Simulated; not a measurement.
# TaFeP (Pnma)

Computed with DFT PBE, scalar-relativistic, plane waves, PAW.

Settings: cutoff 420 eV, Γ-centred mesh 6×10×6 on the computed 12-atom cell, Gaussian smearing of 0.10 eV; no spin polarisation.

The structure is relaxed at this level of theory with its symmetry kept. Whether it is the stable form of this composition wasn't checked.

```cif
data_structure
_symmetry_space_group_name_H-M 'Pnma'
_symmetry_Int_Tables_number 62
_cell_length_a 6.1151
_cell_length_b 3.5898
_cell_length_c 6.9383
_cell_angle_alpha 90.000
_cell_angle_beta 90.000
_cell_angle_gamma 90.000
_cell_volume 152.31
loop_
_atom_site_label
_atom_site_type_symbol
_atom_site_symmetry_multiplicity
_atom_site_Wyckoff_symbol
_atom_site_fract_x
_atom_site_fract_y
_atom_site_fract_z
_atom_site_occupancy
Ta1 Ta 4 c 0.52196 0.25000 0.67630 1
Fe1 Fe 4 c 0.35824 0.75000 0.93682 1
P1 P 4 c 0.77714 0.25000 0.38071 1
```

* Space group: Pnma (No. 62)
* Volume per atom: 12.69 Å³
* Formation energy from the elements' standard states (uncorrected): -0.860 eV/atom
* Kohn–Sham band gap: none (metal)
* Density of states at the Fermi level: 3.05 states/eV per cell
* Löwdin character within 0.5 eV of the Fermi level: Fe 3d 56 %, Ta 5d 36 %

Spin-orbit coupling is left out, which matters for the bands of heavy elements.

A ferromagnetic start lost its moments in a first run, so spin was left out; other magnetic orders weren't tried.

Cost: 1 run of about 6.2 core-minutes, on Arm Neoverse V2 (shared hosts).